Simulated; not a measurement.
# What is wrong with this input? (Al₃GaN₄)

The input below was meant for crystalline Al₃GaN₄, with PBE, plane waves and PAW.

```yaml
crystal:
  lattice:
    - [5.0376935905, 0.0, 0.0]
    - [0.0, 3.12543778, 0.0]
    - [-0.0033559659, 0.0, 5.4111720837]
  atoms:
    - { symbol: Al, position: [0.5615336238, 0.4490199323, 0.1438439448] }
    - { symbol: Al, position: [-0.0217242812, 0.4923807407, 0.8424762414] }
    - { symbol: Al, position: [0.0050021876, -0.0678602337, 0.3707490937] }
    - { symbol: Ga, position: [0.4773497563, 0.0121392099, 0.6695281211] }
    - { symbol: "N", position: [0.0932599711, 0.0153054756, 0.6304666473] }
    - { symbol: "N", position: [0.1367085608, 0.530980988, 0.1240357793] }
    - { symbol: "N", position: [0.6027330532, 0.546496626, 0.8545902846] }
    - { symbol: "N", position: [0.6028790136, -0.0172622876, 0.3234250042] }
basis:
  ecutwfc: 420
kpoints:
  mp_grid: { grid: [4, 6, 4] }
hamiltonian:
  xc: pbe
scf:
  occupations: { method: gaussian, width: 0.02 }
output:
  forces: true
  stress: true
  eigenvalues: true
relax:
  adjacent_minimum: "off"
  f_tol: 0.005
  max_steps: 2
  cell: { stress_tol: 0.05 }
```

Command:

```bash
dft run input.yaml --threads 2 --pin off --max-ram 5120MiB --backend cpu --events-out ev --progress --plain --runs-dir out
```

From the log (HF is the Harris–Foulkes energy, dr2 the density residual in eV):

```text
Pseudopotential: Ga, paw, valence charge 13, recommended cutoff 420 eV (normal)
Pseudopotential: N, paw, valence charge 5, recommended cutoff 420 eV (normal)
Crystal: 8 atoms, lattice volume = 85.199 Å³
Basis set: ecut = 420 eV, 1681 PW (Γ), exchange–correlation on 72×48×80 points (8 copies of the dense FFT grid, shifted against one another)
Bands: 29, of which v1, the nominal top of the filled ones, is band 21 counted from 1 (20 counted from 0)
Symmetry: 1 space group operations
Space group: P1 (ITA 1), of the structure as read, at distance tolerance 4.4e-5 Å
k-points: 52 of 96 (time reversal used)
Initial density: superposition of atomic densities, corrected by the library's trained network
SCF iter   1: HF=-6935.581718 eV  Δρ=2.18e-3  dr2=2.45e-3
SCF iter   2: HF=-6935.582933 eV  Δρ=1.20e-3  dr2=8.14e-4
SCF iter   3: HF=-6935.583425 eV  Δρ=4.78e-4  dr2=1.99e-4
SCF iter   4: HF=-6935.583387 eV  Δρ=1.26e-4  dr2=1.13e-5
   ...
SCF 1 converged in 7 iterations: F = -6935.583254 eV  dr2 = 4.09e-8
relax step   1: F+E_penalty+E_count = -6935.58325443 eV  Δ(F+E_penalty+E_count) = +0.000e0 eV  max|allowed force component| = 1.576e1 eV/Å  Δτ_max = 0.0000 Å  P = +22.231 GPa  Ω = 85.199 Å³  (7 SCF iters, dr2 threshold 1.00e-7 eV, accepted)
Crystal: 8 atoms, lattice volume = 86.622 Å³
Basis set: ecut = 420 eV, 1691 PW (Γ), exchange–correlation on 72×48×80 points (8 copies of the dense FFT grid, shifted against one another)
Initial density: handed on by an earlier stage of this run
SCF iter  11: HF=-6938.745057 eV  Δρ=8.39e-7  dr2=5.75e-10
SCF iter  12: HF=-6938.745057 eV  Δρ=3.31e-7  dr2=9.91e-11
SCF iter  13: F=-6938.745057 eV  HF=-6938.745057 eV  Δρ=7.92e-8  dr2=4.89e-12
SCF 2 converged in 13 iterations: F = -6938.745057 eV  dr2 = 4.89e-12
relax step   2: F+E_penalty+E_count = -6938.74505724 eV  Δ(F+E_penalty+E_count) = -3.162e0 eV  max|allowed force component| = 7.954e0 eV/Å  Δτ_max = 0.1977 Å  P = +8.499 GPa  Ω = 86.622 Å³  energy of the carried Pulay correction = -4.135e-3 eV  (13 SCF iters, accepted)
Step failed. What follows is not a result of the run: it is the report of the last solve that finished, which converged after 13 SCF iterations.
Free energy (F): -6938.745057 eV
E sigma→0 (E₀):  -6938.745057 eV
Fermi energy:    9.451883 eV
--- Forces (eV/Å), atoms counted from 1 ---
  atom   1  Al    -2.68005957     1.35424388     3.48741733
  atom   2  Al     0.09787945     0.35580493    -2.09686888
  atom   3  Al    -2.18963097     0.24522999    -7.95361462
  atom   4  Ga     0.27314171     0.64883142    -0.47206222
  atom   5  N      1.44635977     0.16168356     7.45478296
  atom   6  N      1.02357579    -0.72063541     2.49044257
  atom   7  N      1.25596098    -0.87270235    -3.33190510
  atom   8  N      0.77277228    -1.17245493     0.42180359
--- Stress (GPa, compression-positive) ---
       -0.165124      -1.739970       2.931152
       -1.739943      -2.953289      -0.584503
        2.931217      -0.584427      27.231014
  P = ⅓ Tr σ = 8.0375 GPa (80.375 kbar)
```

**Question.** What is the cause?
A. A total moment locked at a wrong value
B. A relaxation cut at too few steps
C. Spin-orbit coupling without non-collinear spin
D. An SCF threshold too tight for the iterations allowed
E. An unconverged density accepted at the iteration limit

**Answer.** B. Forces or stress still stood over their tolerances at the last step allowed. The cure is more steps.

Fix:

```diff
 relax:
-  max_steps: 2
+  max_steps: 100
```

With the mended input the run converges and gives a pressure of 0.00 GPa, a largest force of 0.002 eV/Å, a gap on the mesh of 3.37 eV.

The mended run took 70 s on 2 threads of Intel(R) Xeon(R) Processor @ 2.70GHz, on a shared host, peak memory 0.45 GiB.